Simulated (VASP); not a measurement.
Wanted: the native input for a VASP 6.6.1 run.

* Task: relaxation of cell and atoms
* Functional: PBE
* Potentials or basis: VASP PAW PBE potentials, release 64 (Mg, Te)
* Cutoff: 600 eV
* k mesh: 10 × 10 × 10
* Occupations: gaussian, width 0.02 eV
* Spin: no spin polarisation
* Dipole correction: no
* Further INCAR settings: ALGO = Normal; EDIFF = 1e-06; IBRION = 2; EDIFFG = -0.005; NSW = 100; ISIF = 3

The structure of MgTe lies in POSCAR:

```
MgTe
1.0
    0.0000000000      2.9723952200      2.9723952200
    2.9723952200      0.0000000000      2.9723952200
    2.9723952200      2.9723952200      0.0000000000
Mg Te
1 1
Direct
    0.0000000000      0.0000000000      0.0000000000
    0.5000000000      0.5000000000      0.5000000000
```

The cell comes from a database or a generator and needn't be the stable form of this composition.

These files were run (other wordings do the same):

INCAR

```
SYSTEM = MgTe
ALGO     = Normal         ! electronic algorithm
EDIFF    = 1E-6           ! SCF threshold, eV
EDIFFG   = -0.005         ! ionic threshold
ENCUT    = 600            ! plane-wave cutoff, eV
GGA      = PE             ! functional
IBRION   = 2              ! ionic algorithm
ISIF     = 3              ! what is computed and relaxed
ISMEAR   = 0              ! smearing method
LASPH    = .TRUE.         ! aspherical terms in the spheres
LCHARG   = .FALSE.        ! write CHGCAR
LREAL    = .FALSE.        ! projectors in reciprocal space
LWAVE    = .FALSE.        ! write WAVECAR
NELM     = 100            ! most SCF steps
NSW      = 100            ! ionic steps
PREC     = Accurate       ! precision mode
SIGMA    = 0.02           ! smearing width, eV
```

KPOINTS

```
k-points
0
G
  10 10 10
  0 0 0
```

Potentials or basis: VASP PAW PBE potentials, release 64 (Mg, Te).

Command:

```bash
$ cat potpaw_PBE.64/Mg/POTCAR potpaw_PBE.64/Te/POTCAR > POTCAR
$ mpirun -np 1 vasp_std > vasp.out
```

It gave:

The relaxed volume is 26.63 Å³/atom, the relaxed cell is a = 4.223 Å, b = 4.223 Å, c = 4.223 Å, α = 60.00°, β = 60.00°, γ = 60.00° and the space group after relaxing (to 0.05 Å) is Fm-3m (No. 225). The energy gained by relaxing is 0.8 meV/atom, the ionic steps are 3 and the pressure after relaxing is 0.0 GPa. The band gap on the k mesh is 0.43 eV, indirect (least direct gap 2.10 eV).

Caveat: spin-orbit coupling is left out, which moves the levels of the heavy elements.

Run time: 43 s on 1 thread of AMD EPYC 7R13 Processor (Zen 3) (shared host), peak memory 0.19 GiB.
